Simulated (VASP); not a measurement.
A run of VASP 6.6.1 is set up as follows.

File INCAR:

```
SYSTEM = MnPt
ALGO = Fast
EDIFF = 1E-6
ENCUT = 520
GGA = PE
ISIF = 2
ISMEAR = 0
ISPIN = 2
LASPH = .True.
LCHARG = .False.
LMAXMIX = 4
LORBIT = 11
LREAL = .False.
LWAVE = .False.
MAGMOM = 4 1
NBANDS = 22
NELM = 150
PREC = Accurate
SIGMA = 0.1
```

KPOINTS

```
k-points
0
Gamma
  6 6 6
  0 0 0
```

POSCAR

```
MnPt
1.0
    2.9507160000      0.0000000000      0.0000000000
    0.0000000000      2.9507160000      0.0000000000
    0.0000000000      0.0000000000      3.4537050000
Mn Pt
1 1
Direct
    0.0000000000      0.0000000000      0.0000000000
    0.5000000000      0.5000000000      0.5000000000
```

Potentials or basis: VASP PAW PBE potentials, release 64 (Mn_pv, Pt).

Command:

```sh
$ cat potpaw_PBE.64/Mn_pv/POTCAR potpaw_PBE.64/Pt/POTCAR > POTCAR
$ mpirun -np 1 vasp_std > vasp.out
```

**Question.** Predict the band gap on the k mesh.

**Answer.** None (metal or under the smearing width).

**Question.** What does it give for the site moments?

**Answer.** Mn +3.90; Pt +0.41 μB.

**Question.** Predict the pressure.

**Answer.** 1.6 GPa.

Stress tensor (GPa, compression positive):
```
0.66 0.00 0.00
0.00 0.66 0.00
0.00 0.00 3.35
```

The run has no spin-orbit coupling, so splittings on Pt are missing.

Run time: the PBE single point behind this (2 atoms in its input) needed 30 s of wall time on one MPI rank of Intel Xeon Platinum 8488C (Sapphire Rapids). The host was shared with other jobs.
